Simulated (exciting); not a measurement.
Input of an exciting sodium run:

The input input.xml:

```xml
<input>
  <title>TiAs</title>
  <structure speciespath="./" tshift="false">
    <crystal scale="1">
      <basevect>6.954546466429 0.000000000000 0.000000000000</basevect>
      <basevect>-3.477273233214 6.022813911736 0.000000000000</basevect>
      <basevect>0.000000000000 0.000000000000 11.383080971535</basevect>
    </crystal>
    <species speciesfile="As.xml" rmt="2">
      <atom coord="0.333333333300 0.666666666700 0.250000000000"/>
      <atom coord="0.666666666700 0.333333333300 0.750000000000"/>
    </species>
    <species speciesfile="Ti.xml" rmt="2">
      <atom coord="0.000000000000 0.000000000000 0.000000000000"/>
      <atom coord="0.000000000000 0.000000000000 0.500000000000"/>
    </species>
  </structure>
  <groundstate do="fromscratch" ngridk="8 8 5" rgkmax="9" gmaxvr="14" lmaxapw="10" lmaxmat="10" lmaxvr="8" xctype="GGA_PBE_SOL" stype="Fermi Dirac" swidth="0.00183747" nempty="22" ValenceRelativity="iora*" epsengy="1e-05" epspot="1e-05" maxscl="60" tforce="true" outputlevel="normal"/>
</input>
```

Potentials or basis: all-electron LAPW+lo, shipped species files, valence relativity iora*.

Run with:

```console
$ OMP_NUM_THREADS=1 exciting_smp
```

(1) Predict the band gap on the k mesh.

Answers

(1) none (metal or under the smearing width).

Cost: the PBEsol single point behind this (4 atoms in its input) took 12 min on one thread of Arm Neoverse V2. The host was shared with other jobs.
